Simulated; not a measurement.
**ZrO₂ — O-17 NMR of the central transition**

Cell: an entry of the Crystallography Open Database (COD) whose atoms were relaxed with PBE, the cell held.

Space group Pca2_1 (No. 29); a = 5.2600, b = 5.0680, c = 5.0770 Å.

| site | Wyckoff | site symmetry | x | y | z |
| --- | --- | --- | --- | --- | --- |
| Zr | 4a | 1 | 0.9690 | 0.7329 | 0.7535 |
| O5 | 4a | 1 | 0.6315 | 0.9287 | 0.8894 |
| O9 | 4a | 1 | 0.7672 | 0.4610 | 0.0011 |

One atom of each set is listed.

The numbers come from a DFT calculation (PBE, plane waves and PAW (field gradients read without the response of the frozen cores, which leaves them typically 4 to 6 % off), scalar-relativistic, 420 eV cutoff, Γ-centred 4×4×4 k-points, Fermi–Dirac smearing 0.02 eV).

O-17 has I = 5/2 and Q = -25.58 mb (Pyykkö 2018); at 7.05 T its Larmor frequency is ν₀ = 40.7 MHz. Only the quadrupole interaction is simulated: positions count from each site's isotropic chemical shift, and J coupling is left out, as are shift anisotropy and dipolar coupling, which fast spinning averages.

**Question.** What does the O-17 spectrum (fast magic-angle spinning) show for each site?

**Answer.** 

```csv
site,first shell,C_Q (MHz),η,P_Q (MHz),δ_QIS (ppm),breadth (kHz)
O5,3 Zr at 2.04–2.16 Å; also 1 Zr at 3.28 Å,1.62,0.63,1.72,-10.7,1.01
O9,4 Zr at 2.13–2.26 Å,-1.32,0.24,1.33,-6.40,0.592
```

δ_QIS = −(ν_Q²/30ν₀²)[I(I+1) − 3/4](1 + η²/3) × 10⁶ ppm with ν_Q = 3|C_Q|/[2I(2I−1)]; it falls as 1/B₀² in ppm, and the breadth as 1/B₀ in kHz.

At this cell the PBE pressure is 6 GPa, so with PBE the cell would grow if it were relaxed. Without spin–orbit coupling (the program notes it for Zr) the gradients can shift by some per cent, and by up to a factor of two, as the program warns.

Time and hardware: the run behind this (12 atoms in its input) took 67 s of wall time on one thread of Intel Xeon Platinum 8259CL (Skylake/Cascade Lake), with a peak memory of 0.55 GiB. Command: `dft run input.yaml --threads 1 --pin off --max-ram 3072MiB --backend cpu --events-out ev --progress --plain --runs-dir out`. The host was shared, and the program was a development build.
